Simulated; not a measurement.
CsHgF3 (started from an entry of an open crystallographic database), relaxed with r2SCAN, was run in a plane-wave code under altered settings. All numbers are computed, without spin polarisation but where a row says otherwise.

```
Cs Hg F
1.0
     4.58537    0.00000    0.00000
     0.00000    4.58537    0.00000
     0.00000    0.00000    4.58537
Cs Hg F
1 1 3
Direct
  0.00000 0.00000 0.00000
  0.50000 0.50000 0.50000
  0.00000 0.50000 0.50000
  0.50000 0.00000 0.50000
  0.50000 0.50000 0.00000
```

The base run's other keys:
```yaml
kpoints:
  mp_grid: { grid: [4, 4, 4] }
hamiltonian:
  xc: r2scan
scf:
  occupations: { method: fixed }
  n_extra_bands: 5
```

It takes 7 iterations with 2469 plane waves at 500 eV and 10 k points, and leaves a mean stress of +0.02 GPa. The gap over this mesh is 1.226 eV. It ran on 4 threads of Arm Neoverse N1, on a shared host.

Outcomes, with energy and stress as changes against the base:
```csv
setting,outcome,ΔF (meV/atom),Δ mean stress (GPa),gap on the mesh (eV),iterations,wall time
basis.ecutrho_ratio: 8,converged,0.0,0.00,1.226,7,4.3 s
basis.xc_grid: 3,converged,0.0,0.00,1.226,7,3 s
scf.mixing.beta: 0.05,converged,0.0,0.00,1.226,8,3.6 s
basis.ecutrho_ratio: 12,converged,0.0,0.00,1.226,7,5.8 s
scf.n_extra_bands: 1,converged,0.0,0.00,1.226,7,3 s
crystal.symmetry.detect: false,converged,0.0,0.00,1.226,8,14 s
"kpoints.mp_grid.shift: [0, 0, 0.5]","converged, warned",0.0,0.00,1.534,8,4.1 s
"kpoints.mp_grid.grid: [2, 2, 2]",converged,-11.5,-0.10,1.229,7,2.2 s
hamiltonian.xc: pbesol (cutoff then 420 eV),converged,–,-0.54,0.532,6,1.3 s
scf.occupations: methfessel_paxton 0.001,converged,0.0,0.00,1.226,7,3.3 s
scf.mixing.preconditioner: resta,converged,0.0,0.00,1.226,7,3.2 s
basis.ecutwfc: 160,"converged, warned",+24921,+22.01,none,8,1.3 s
```
A dash marks a value that wasn't obtained or can't be compared. Stress is positive in compression. Its mean hides that meshes of lower symmetry stress the axes unequally. The base took 3.2 s.

- kpoints.mp_grid.shift: [0, 0, 0.5]. The free energy moves by 0.0 meV an atom, the mean stress by 0.00 GPa and the gap on the mesh by +0.307 eV (to 1.534). The mesh breaks the crystal's symmetry, so the stress, and any force that symmetry no longer fixes, lose it too. The gap changes mostly because other points are sampled; a mesh that misses a band edge overestimates it. Warned: symmetry narrowed by mesh.
- kpoints.mp_grid.grid: [2, 2, 2]. The free energy moves by -11.5 meV an atom, the mean stress by -0.10 GPa and the gap on the mesh by +0.002 eV (to 1.229). The mesh is too coarse.
- hamiltonian.xc: pbesol. The cutoff follows the functional, from 500 to 420 eV. The mean stress moves by -0.54 GPa and the gap on the mesh by -0.695 eV (to 0.532). It's another functional on the same cell, so totals aren't comparable.
- basis.ecutwfc: 160. 461 plane waves in place of 2469. The free energy moves by +24921 meV an atom, the mean stress by +22.01 GPa and the gap on the mesh by -2.384 eV (no gap is left). The basis is too small: these are errors of the cutoff. Warned: band overlap at count, cutoff below recommended, metallic iterate.

Within 1 meV an atom, 0.1 GPa and 0.005 eV of the base stay: basis.ecutrho_ratio: 8; basis.xc_grid: 3; scf.mixing.beta: 0.05; basis.ecutrho_ratio: 12; scf.n_extra_bands: 1; crystal.symmetry.detect: false; scf.occupations: methfessel_paxton 0.001; scf.mixing.preconditioner: resta.

Spin-orbit coupling is left out; in compounds of Pb, Bi, Tl or Hg it can lower a gap by up to about 1 eV, split its edges or invert the bands.
